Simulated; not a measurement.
# HgTe: LDA, GGA and meta-GGA on one cell

Aim: hold the geometry of HgTe and change the functional (LDA, PBEsol, r²SCAN), with LAPW and PAW, to see how pressure and electronic structure move. Some runs scale the volume too.

Computed with an electronic-structure code (DFT, scalar-relativistic, functionals as named in each step, unless a step's input says otherwise).

## (1) Starting point

It takes space group F-43m (No. 216, cubic). The conventional cell has a = 6.447 Å, b = 6.447 Å, c = 6.447 Å, α = 90.00°, β = 90.00°, γ = 90.00°. Hg (site symmetry -43m) is surrounded by 4 Te at 2.79 Å. Around Te (site symmetry -43m) lie 4 Hg at 2.79 Å.

Coordinates:

```
CELL_PARAMETERS angstrom
0.00000 3.22350 3.22350
3.22350 0.00000 3.22350
3.22350 3.22350 0.00000
ATOMIC_POSITIONS crystal
Hg 0.00000 0.00000 0.00000
Te 0.75000 0.75000 0.75000
```

Atoms are numbered in the order of the input: Hg1, Te2.

## (2) LDA, LAPW

Input file input.yaml:

```yaml
crystal:
  lattice:
    - [0.0, 3.2235, 3.2235]
    - [3.2235, 0.0, 3.2235]
    - [3.2235, 3.2235, 0.0]
  atoms:
    - { symbol: Hg, position: [0.0, 0.0, 0.0] }
    - { symbol: Te, position: [0.75, 0.75, 0.75] }
kpoints:
  mp_grid: { grid: [11, 11, 11] }
  band_path:
    path:
      - [0.0, 0.0, 0.0]
      - [-0.5, -0.5, 0.0]
      - [-0.375, -0.375, 0.25]
      - [-0.375, 0.0, 0.375]
      - [0.0, 0.0, 0.0]
      - [0.0, 0.0, 0.5]
      - [-0.5, -0.25, 0.25]
      - [-0.5, -0.5, 0.0]
    npoints: 5
scf:
  occupations: { method: fermi_dirac, width: 0.03 }
hamiltonian:
  xc: lda
  pseudopotentials: { kind: all_electron, lapw: { basis_error: 0.0005 } }
output:
  forces: true
  stress: true
  eigenvalues: true
```

Standard output, cut to the lines that bear on the results:

```text
LAPW: plane waves up to 8.578 Å⁻¹, error target 5.0e-4 eV per atom; small_component_spin mean_spin; Te in spheres of 1.379 Å, 24 of its electrons in bands, Dirac shells []; Hg in spheres of 1.412 Å, 44 of its electrons in bands, Dirac shells []
[...]
Pseudopotentials: kind: all_electron
Pseudopotential: Hg, LAPW, valence charge 44, Koelling and Harmon's equation, gaussian nucleus
Pseudopotential: Te, LAPW, valence charge 24, Koelling and Harmon's equation, gaussian nucleus
Functional definition: SPW92
[...]
Crystal: 2 atoms, lattice volume = 66.990 Å³
Basis set: ecut = 280.33004397528686 eV, 725 PW (Γ), exchange–correlation at level 2
Bands: 41, of which v1, the nominal top of the filled ones, is band 34 counted from 1 (33 counted from 0)
Symmetry: 24 space group operations
Space group: F-43m (ITA 216), of the structure as read, at distance tolerance 4.1e-5 Å
k-points: 56 of 1331 (time reversal used)
[...]
SCF iter   1: F=—  HF=-718271.277783 eV  |F-HF|=—  |Δ(HF+E_count)|=         —  Δρ=1.80e-2  dr2=3.64e-1  ethr=5.35e-4  ⟨swp⟩=2.7  Hψ=14297  notcnv=0
[...]
the basis was enlarged: its passes take 141.3 KiB over the memory plan, 1 of 1 planned eigensolver slots
[...]
SCF iter   7: F=-718271.049795 eV  HF=-718271.049795 eV  |F-HF|=1.51e-9  |Δ(HF+E_count)|=   1.45e-7  Δρ=3.43e-6  dr2=3.85e-9  ethr=2.15e-10  ⟨swp⟩=2.3  Hψ=6681  notcnv=0
[...]
NSCF: frozen V_eff on 36 k-points
SCF converged after 7 iterations
Free energy (F): -718271.049795 eV
[...]
E sigma→0 (E₀):  -718271.049726 eV
Entropy (-TS):   -0.000139 eV (-0.069 meV/atom)
Fermi energy:    10.684863 eV
[...]
--- Forces (eV/Å), atoms counted from 1 ---
  atom   1  Hg     0.00000000    -0.00000000     0.00000000
  atom   2  Te    -0.00000000     0.00000000    -0.00000000
[...]
--- Stress (GPa, compression-positive) ---
       -0.255976       0.000000      -0.000000
        0.000000      -0.255976       0.000000
       -0.000000       0.000000      -0.255976
  P = ⅓ Tr σ = -0.2560 GPa (-2.560 kbar)
--- Band table (eV; the first three rows and the last of 56) ---
[...]
```

It took 47 s on 1 thread, shared host.

In short: pressure -0.26 GPa; no gap.

## (3) LDA, PAW

input.yaml, as its differences from that of step 2:

```diff
@@ -25,3 +25,3 @@
   xc: lda
-  pseudopotentials: { kind: all_electron, lapw: { basis_error: 0.0005 } }
+  pseudopotentials: { kind: paw }
 output:
@@ -30 +30,2 @@
   eigenvalues: true
+  efg: { contact_densities: true }
```

Standard output, cut to the lines that bear on the results:

```text
Te, Hg: output.efg is read without spin–orbit coupling, which moves field gradients at and beside such atoms by some per cent and up to a factor of two; PAW files take it under magnetization.noncollinear and magnetization.spin_orbit
[...]
Pseudopotentials: kind: paw
Pseudopotential: Hg, paw, valence charge 20, recommended cutoff 420 eV (normal)
Pseudopotential: Te, paw, valence charge 16, recommended cutoff 420 eV (normal)
Functional definition: SPW92
[...]
Crystal: 2 atoms, lattice volume = 66.990 Å³
Basis set: ecut = 420 eV, 1363 PW (Γ)
Bands: 22, of which v1, the nominal top of the filled ones, is band 18 counted from 1 (17 counted from 0)
Symmetry: 24 space group operations
Space group: F-43m (ITA 216), of the structure as read, at distance tolerance 4.1e-5 Å
k-points: 56 of 1331 (time reversal used)
[...]
Free energy (F): -20349.888330 eV
[...]
E sigma→0 (E₀):  -20349.888261 eV
Entropy (-TS):   -0.000139 eV (-0.069 meV/atom)
Fermi energy:    8.560374 eV
[...]
--- Forces (eV/Å), atoms counted from 1 ---
  atom   1  Hg    -0.00000000     0.00000000     0.00000000
  atom   2  Te     0.00000000    -0.00000000     0.00000000
[...]
--- Stress (GPa, compression-positive) ---
       -0.268228       0.000000      -0.000000
       -0.000000      -0.268228       0.000000
       -0.000000       0.000000      -0.268228
  P = ⅓ Tr σ = -0.2682 GPa (-2.682 kbar)
--- PAW observables at the nuclei: V_zz in 10²¹ V/m², potentials from the cell's mean, atoms counted from 1 ---
  atom   1  Hg V_zz =    -0.000000   η = 0.0000   by run symmetry: forbidden
            electrostatic potential = -16788.769786 V   contact ρ = 14075395.586995 e/Å³
  atom   2  Te V_zz =    -0.000000   η = 0.0000   by run symmetry: forbidden
            electrostatic potential = -8647.563150 V   contact ρ = 1462959.859012 e/Å³
--- Band table (eV; the first three rows and the last of 56) ---
[... band rows left out ...]
[...]
```

Wall time 9.1 s (1 thread, shared host).

This run gives: pressure -0.27 GPa; no gap.

## (4) LDA, LAPW, volume × 1.04

Input file input.yaml:

```yaml
crystal:
  lattice:
    - [0.0, 3.2659193382, 3.2659193382]
    - [3.2659193382, 0.0, 3.2659193382]
    - [3.2659193382, 3.2659193382, 0.0]
  atoms:
    - { symbol: Hg, position: [0.0, 0.0, 0.0] }
    - { symbol: Te, position: [0.75, 0.75, 0.75] }
kpoints:
  mp_grid: { grid: [11, 11, 11] }
scf:
  occupations: { method: fermi_dirac, width: 0.03 }
hamiltonian:
  xc: lda
  pseudopotentials: { kind: all_electron, lapw: { basis_error: 0.0005 } }
output:
  forces: true
  stress: true
  eigenvalues: true
```

Standard output, cut to the lines that bear on the results:

```text
LAPW: plane waves up to 8.442 Å⁻¹, error target 5.0e-4 eV per atom; small_component_spin mean_spin; Te in spheres of 1.396 Å, 24 of its electrons in bands, Dirac shells []; Hg in spheres of 1.432 Å, 44 of its electrons in bands, Dirac shells []
[...]
Pseudopotentials: kind: all_electron
Pseudopotential: Hg, LAPW, valence charge 44, Koelling and Harmon's equation, gaussian nucleus
Pseudopotential: Te, LAPW, valence charge 24, Koelling and Harmon's equation, gaussian nucleus
Functional definition: SPW92
[...]
Crystal: 2 atoms, lattice volume = 69.670 Å³
Basis set: ecut = 271.52346086118297 eV, 725 PW (Γ), exchange–correlation at level 2
Bands: 41, of which v1, the nominal top of the filled ones, is band 34 counted from 1 (33 counted from 0)
Symmetry: 24 space group operations
Space group: F-43m (ITA 216), of the structure as read, at distance tolerance 4.1e-5 Å
[...]
SCF iter   1: F=—  HF=-718271.252913 eV  |F-HF|=—  |Δ(HF+E_count)|=         —  Δρ=1.72e-2  dr2=3.60e-1  ethr=5.28e-4  ⟨swp⟩=2.7  Hψ=14292  notcnv=0
[...]
the basis was enlarged: its passes take 141.3 KiB over the memory plan, 1 of 1 planned eigensolver slots
[...]
SCF iter   7: F=-718271.031276 eV  HF=-718271.031276 eV  |F-HF|=1.63e-9  |Δ(HF+E_count)|=   1.41e-7  Δρ=3.22e-6  dr2=3.49e-9  ethr=2.11e-10  ⟨swp⟩=2.3  Hψ=6683  notcnv=0
[...]
SCF converged after 7 iterations
Free energy (F): -718271.031276 eV
[...]
E sigma→0 (E₀):  -718271.031202 eV
Entropy (-TS):   -0.000147 eV (-0.074 meV/atom)
Fermi energy:    9.979161 eV
[...]
--- Forces (eV/Å), atoms counted from 1 ---
  atom   1  Hg     0.00000000    -0.00000000    -0.00000000
  atom   2  Te    -0.00000000     0.00000000     0.00000000
[...]
--- Stress (GPa, compression-positive) ---
       -1.890596       0.000000      -0.000000
        0.000000      -1.890596       0.000000
       -0.000000       0.000000      -1.890596
  P = ⅓ Tr σ = -1.8906 GPa (-18.906 kbar)
--- Band table (eV; the first three rows and the last of 56) ---
[...]
```

It took 40 s on 1 thread, shared host.

In short: pressure -1.89 GPa; no gap.

## (5) LDA, PAW, volume × 1.04

input.yaml, as its differences from that of step 4:

```diff
@@ -14,3 +14,3 @@
   xc: lda
-  pseudopotentials: { kind: all_electron, lapw: { basis_error: 0.0005 } }
+  pseudopotentials: { kind: paw }
 output:
@@ -19 +19,2 @@
   eigenvalues: true
+  efg: { contact_densities: true }
```

Standard output, cut to the lines that bear on the results:

```text
Te, Hg: output.efg is read without spin–orbit coupling, which moves field gradients at and beside such atoms by some per cent and up to a factor of two; PAW files take it under magnetization.noncollinear and magnetization.spin_orbit
[...]
Pseudopotentials: kind: paw
Pseudopotential: Hg, paw, valence charge 20, recommended cutoff 420 eV (normal)
Pseudopotential: Te, paw, valence charge 16, recommended cutoff 420 eV (normal)
Functional definition: SPW92
[...]
Crystal: 2 atoms, lattice volume = 69.670 Å³
Basis set: ecut = 420 eV, 1363 PW (Γ)
Bands: 22, of which v1, the nominal top of the filled ones, is band 18 counted from 1 (17 counted from 0)
Symmetry: 24 space group operations
Space group: F-43m (ITA 216), of the structure as read, at distance tolerance 4.1e-5 Å
k-points: 56 of 1331 (time reversal used)
[...]
Free energy (F): -20349.869631 eV
[...]
E sigma→0 (E₀):  -20349.869557 eV
Entropy (-TS):   -0.000147 eV (-0.074 meV/atom)
Fermi energy:    7.936344 eV
[...]
--- Forces (eV/Å), atoms counted from 1 ---
  atom   1  Hg    -0.00000000     0.00000000     0.00000000
  atom   2  Te     0.00000000    -0.00000000    -0.00000000
[...]
--- Stress (GPa, compression-positive) ---
       -1.900048       0.000000      -0.000000
        0.000000      -1.900048       0.000000
       -0.000000       0.000000      -1.900048
  P = ⅓ Tr σ = -1.9000 GPa (-19.000 kbar)
--- PAW observables at the nuclei: V_zz in 10²¹ V/m², potentials from the cell's mean, atoms counted from 1 ---
  atom   1  Hg V_zz =    +0.000000   η = 0.0000   by run symmetry: forbidden
            electrostatic potential = -16788.202426 V   contact ρ = 14075392.408400 e/Å³
  atom   2  Te V_zz =    -0.000000   η = 0.0000   by run symmetry: forbidden
            electrostatic potential = -8646.947515 V   contact ρ = 1462962.682689 e/Å³
--- Band table (eV; the first three rows and the last of 56) ---
[... band rows left out ...]
[...]
```

Run time: 6.9 s. Hardware: 1 thread, shared host.

Result: pressure -1.90 GPa; no gap.

## (6) PBEsol, LAPW

Input file input.yaml:

```yaml
crystal:
  lattice:
    - [0.0, 3.2235, 3.2235]
    - [3.2235, 0.0, 3.2235]
    - [3.2235, 3.2235, 0.0]
  atoms:
    - { symbol: Hg, position: [0.0, 0.0, 0.0] }
    - { symbol: Te, position: [0.75, 0.75, 0.75] }
kpoints:
  mp_grid: { grid: [11, 11, 11] }
  band_path:
    path:
      - [0.0, 0.0, 0.0]
      - [-0.5, -0.5, 0.0]
      - [-0.375, -0.375, 0.25]
      - [-0.375, 0.0, 0.375]
      - [0.0, 0.0, 0.0]
      - [0.0, 0.0, 0.5]
      - [-0.5, -0.25, 0.25]
      - [-0.5, -0.5, 0.0]
    npoints: 5
scf:
  occupations: { method: fermi_dirac, width: 0.03 }
hamiltonian:
  xc: pbesol
  pseudopotentials: { kind: all_electron, lapw: { basis_error: 0.0005 } }
output:
  forces: true
  stress: true
  eigenvalues: true
```

Standard output, cut to the lines that bear on the results:

```text
LAPW: plane waves up to 8.576 Å⁻¹, error target 5.0e-4 eV per atom; small_component_spin mean_spin; Te in spheres of 1.379 Å, 24 of its electrons in bands, Dirac shells []; Hg in spheres of 1.413 Å, 44 of its electrons in bands, Dirac shells []
[...]
Pseudopotentials: kind: all_electron
Pseudopotential: Hg, LAPW, valence charge 44, Koelling and Harmon's equation, gaussian nucleus
Pseudopotential: Te, LAPW, valence charge 24, Koelling and Harmon's equation, gaussian nucleus
Functional definition: PBEsol
[...]
Crystal: 2 atoms, lattice volume = 66.990 Å³
Basis set: ecut = 280.1969715454452 eV, 725 PW (Γ), exchange–correlation at level 2
Bands: 41, of which v1, the nominal top of the filled ones, is band 34 counted from 1 (33 counted from 0)
Symmetry: 24 space group operations
Space group: F-43m (ITA 216), of the structure as read, at distance tolerance 4.1e-5 Å
[...]
the basis was enlarged: its passes take 193.5 KiB over the memory plan, 1 of 1 planned eigensolver slots
[...]
SCF iter   7: F=-718490.658610 eV  HF=-718490.658610 eV  |F-HF|=2.67e-8  |Δ(HF+E_count)|=   1.56e-7  Δρ=4.88e-6  dr2=1.21e-8  ethr=3.51e-10  ⟨swp⟩=3.0  Hψ=6893  notcnv=0
[...]
NSCF: frozen V_eff on 36 k-points
SCF converged after 7 iterations
Free energy (F): -718490.658610 eV
[...]
E sigma→0 (E₀):  -718490.658541 eV
Entropy (-TS):   -0.000138 eV (-0.069 meV/atom)
Fermi energy:    10.868207 eV
[...]
--- Forces (eV/Å), atoms counted from 1 ---
  atom   1  Hg     0.00000000    -0.00000000     0.00000000
  atom   2  Te    -0.00000000     0.00000000     0.00000000
[...]
--- Stress (GPa, compression-positive) ---
        1.320315       0.000000       0.000000
        0.000000       1.320315       0.000000
        0.000000       0.000000       1.320315
  P = ⅓ Tr σ = 1.3203 GPa (13.203 kbar)
--- Band table (eV; the first three rows and the last of 56) ---
[...]
```

Wall time 44 s (1 thread, shared host).

Read from it: pressure 1.32 GPa; no gap.

## (7) PBEsol, PAW

input.yaml, as its differences from that of step 6:

```diff
@@ -25,3 +25,3 @@
   xc: pbesol
-  pseudopotentials: { kind: all_electron, lapw: { basis_error: 0.0005 } }
+  pseudopotentials: { kind: paw }
 output:
@@ -30 +30,2 @@
   eigenvalues: true
+  efg: { contact_densities: true }
```

Standard output, cut to the lines that bear on the results:

```text
Te, Hg: output.efg is read without spin–orbit coupling, which moves field gradients at and beside such atoms by some per cent and up to a factor of two; PAW files take it under magnetization.noncollinear and magnetization.spin_orbit
[...]
Pseudopotentials: kind: paw
Pseudopotential: Hg, paw, valence charge 20, recommended cutoff 420 eV (normal)
Pseudopotential: Te, paw, valence charge 16, recommended cutoff 420 eV (normal)
Functional definition: PBEsol
[...]
Crystal: 2 atoms, lattice volume = 66.990 Å³
Basis set: ecut = 420 eV, 1363 PW (Γ), exchange–correlation on 64×64×64 points (8 copies of the dense FFT grid, shifted against one another)
Bands: 22, of which v1, the nominal top of the filled ones, is band 18 counted from 1 (17 counted from 0)
Symmetry: 24 space group operations
Space group: F-43m (ITA 216), of the structure as read, at distance tolerance 4.1e-5 Å
[...]
Free energy (F): -20569.807458 eV
[...]
E sigma→0 (E₀):  -20569.807388 eV
Entropy (-TS):   -0.000138 eV (-0.069 meV/atom)
Fermi energy:    8.746791 eV
[...]
--- Forces (eV/Å), atoms counted from 1 ---
  atom   1  Hg    -0.00000000    -0.00000000     0.00000000
  atom   2  Te     0.00000000    -0.00000000    -0.00000000
[...]
--- Stress (GPa, compression-positive) ---
        1.311998      -0.000000      -0.000000
       -0.000000       1.311998       0.000000
       -0.000000       0.000000       1.311998
  P = ⅓ Tr σ = 1.3120 GPa (13.120 kbar)
--- PAW observables at the nuclei: V_zz in 10²¹ V/m², potentials from the cell's mean, atoms counted from 1 ---
  atom   1  Hg V_zz =    -0.000000   η = 0.0000   by run symmetry: forbidden
            electrostatic potential = -16788.684574 V   contact ρ = 14111578.788913 e/Å³
  atom   2  Te V_zz =    +0.000000   η = 0.0000   by run symmetry: forbidden
            electrostatic potential = -8647.619078 V   contact ρ = 1466653.312850 e/Å³
--- Band table (eV; the first three rows and the last of 56) ---
[... band rows left out ...]
[...]
```

It took 8.5 s on 1 thread, shared host.

Read from it: pressure 1.31 GPa; no gap.

## (8) r²SCAN, LAPW

input.yaml, as its differences from that of step 7:

```diff
@@ -24,4 +24,4 @@
 hamiltonian:
-  xc: pbesol
-  pseudopotentials: { kind: paw }
+  xc: r2scan
+  pseudopotentials: { kind: all_electron, lapw: { basis_error: 0.0005 } }
 output:
@@ -30,2 +30 @@
   eigenvalues: true
-  efg: { contact_densities: true }
```

Standard output, cut to the lines that bear on the results:

```text
LAPW: plane waves up to 8.574 Å⁻¹, error target 5.0e-4 eV per atom; small_component_spin mean_spin; Te in spheres of 1.379 Å, 24 of its electrons in bands, Dirac shells []; Hg in spheres of 1.413 Å, 44 of its electrons in bands, Dirac shells []
[...]
Pseudopotentials: kind: all_electron
Pseudopotential: Hg, LAPW, valence charge 44, Koelling and Harmon's equation, gaussian nucleus
Pseudopotential: Te, LAPW, valence charge 24, Koelling and Harmon's equation, gaussian nucleus
Functional definition: r2SCAN
[...]
Crystal: 2 atoms, lattice volume = 66.990 Å³
Basis set: ecut = 280.09568184506253 eV, 725 PW (Γ), exchange–correlation at level 3
Bands: 41, of which v1, the nominal top of the filled ones, is band 34 counted from 1 (33 counted from 0)
Symmetry: 24 space group operations
Space group: F-43m (ITA 216), of the structure as read, at distance tolerance 4.1e-5 Å
[...]
the basis was enlarged: its passes take 959.2 KiB over the memory plan, 1 of 1 planned eigensolver slots
[...]
SCF iter   8: F=-718802.570478 eV  HF=-718802.570478 eV  |F-HF|=5.47e-9  |Δ(HF+E_count)|=   1.33e-7  Δρ=1.31e-6  dr2=5.96e-10  dr2_τ=1.22e-9  ethr=4.02e-11  ⟨swp⟩=3.0  Hψ=7170  notcnv=0
[...]
NSCF: frozen V_eff on 36 k-points
SCF converged after 8 iterations
Free energy (F): -718802.570478 eV
[...]
E sigma→0 (E₀):  -718802.570410 eV
Entropy (-TS):   -0.000137 eV (-0.068 meV/atom)
Fermi energy:    10.784528 eV
[...]
--- Forces (eV/Å), atoms counted from 1 ---
  atom   1  Hg     0.00000000    -0.00000000     0.00000000
  atom   2  Te    -0.00000000     0.00000000    -0.00000000
[...]
--- Stress (GPa, compression-positive) ---
        2.684871       0.000000      -0.000000
        0.000000       2.684871       0.000000
       -0.000000       0.000000       2.684871
  P = ⅓ Tr σ = 2.6849 GPa (26.849 kbar)
--- Band table (eV; the first three rows and the last of 56) ---
[...]
```

It took 56 s on 1 thread, shared host.

Result: pressure 2.68 GPa; no gap.

## (9) r²SCAN, PAW

input.yaml, as its differences from that of step 8:

```diff
@@ -25,3 +25,3 @@
   xc: r2scan
-  pseudopotentials: { kind: all_electron, lapw: { basis_error: 0.0005 } }
+  pseudopotentials: { kind: paw }
 output:
@@ -30 +30,2 @@
   eigenvalues: true
+  efg: { contact_densities: true }
```

Standard output, cut to the lines that bear on the results:

```text
Te, Hg: output.efg is read without spin–orbit coupling, which moves field gradients at and beside such atoms by some per cent and up to a factor of two; PAW files take it under magnetization.noncollinear and magnetization.spin_orbit
[...]
Pseudopotentials: kind: paw
Pseudopotential: Hg, paw, valence charge 20, recommended cutoff 500 eV (meta_gga)
Pseudopotential: Te, paw, valence charge 16, recommended cutoff 500 eV (meta_gga)
Functional definition: r2SCAN
[...]
Crystal: 2 atoms, lattice volume = 66.990 Å³
Basis set: ecut = 500 eV, 1687 PW (Γ), exchange–correlation on 144×144×144 points (64 copies of the dense FFT grid, shifted against one another)
Bands: 22, of which v1, the nominal top of the filled ones, is band 18 counted from 1 (17 counted from 0)
Symmetry: 24 space group operations
Space group: F-43m (ITA 216), of the structure as read, at distance tolerance 4.1e-5 Å
[...]
Free energy (F): -20823.012612 eV
[...]
E sigma→0 (E₀):  -20823.012544 eV
Entropy (-TS):   -0.000137 eV (-0.068 meV/atom)
Fermi energy:    8.664405 eV
[...]
--- Forces (eV/Å), atoms counted from 1 ---
  atom   1  Hg    -0.00000000    -0.00000000    -0.00000000
  atom   2  Te     0.00000000    -0.00000000     0.00000000
[...]
--- Stress (GPa, compression-positive) ---
        2.694831       0.000000      -0.000000
       -0.000000       2.694831       0.000000
       -0.000000       0.000000       2.694831
  P = ⅓ Tr σ = 2.6948 GPa (26.948 kbar)
--- PAW observables at the nuclei: V_zz in 10²¹ V/m², potentials from the cell's mean, atoms counted from 1 ---
  atom   1  Hg V_zz =    +0.000000   η = 0.0000   by run symmetry: forbidden
            electrostatic potential = -16788.772544 V   contact ρ = 14123106.245336 e/Å³
  atom   2  Te V_zz =    -0.000000   η = 0.0000   by run symmetry: forbidden
            electrostatic potential = -8647.688113 V   contact ρ = 1467816.160261 e/Å³
--- Band table (eV; the first three rows and the last of 56) ---
[... band rows left out ...]
[...]
```

Wall time 16 s (1 thread, shared host).

Result: pressure 2.69 GPa; no gap.

## (10) Comparison

```
                     run  pressure (GPa)  SCF cycles, all passes
               LDA, LAPW           -0.26                       7
                LDA, PAW           -0.27                       6
LDA, LAPW, volume × 1.04           -1.89                       7
 LDA, PAW, volume × 1.04           -1.90                       6
            PBEsol, LAPW            1.32                       7
             PBEsol, PAW            1.31                       6
            r²SCAN, LAPW            2.68                       8
             r²SCAN, PAW            2.69                       6
```

## (11) What came out

| quantity | value |
| --- | --- |
| pressure, LDA (LAPW) | -0.26 GPa |
| pressure, PBEsol (LAPW) | 1.32 GPa |
| pressure, r²SCAN (LAPW) | 2.68 GPa |
| pressure, LDA, LAPW, volume × 1.04 | -1.89 GPa |

What this shows: At the same cell the pressure rises in the order LDA (-0.3 GPa) < PBEsol (1.3 GPa) < r²SCAN (2.7 GPa) (LAPW): the lower it is, the smaller the cell that the functional wants. A straight line through the two LDA volumes puts zero pressure near 33.29 Å³/atom. Over the pairs set side by side here (LDA, LDA, PBEsol, r²SCAN), PAW stays within 0.01 GPa of LAPW. Spin-orbit coupling is left out, though the cell holds Hg; in elements this heavy it can shift bands and gaps by tenths of an eV.
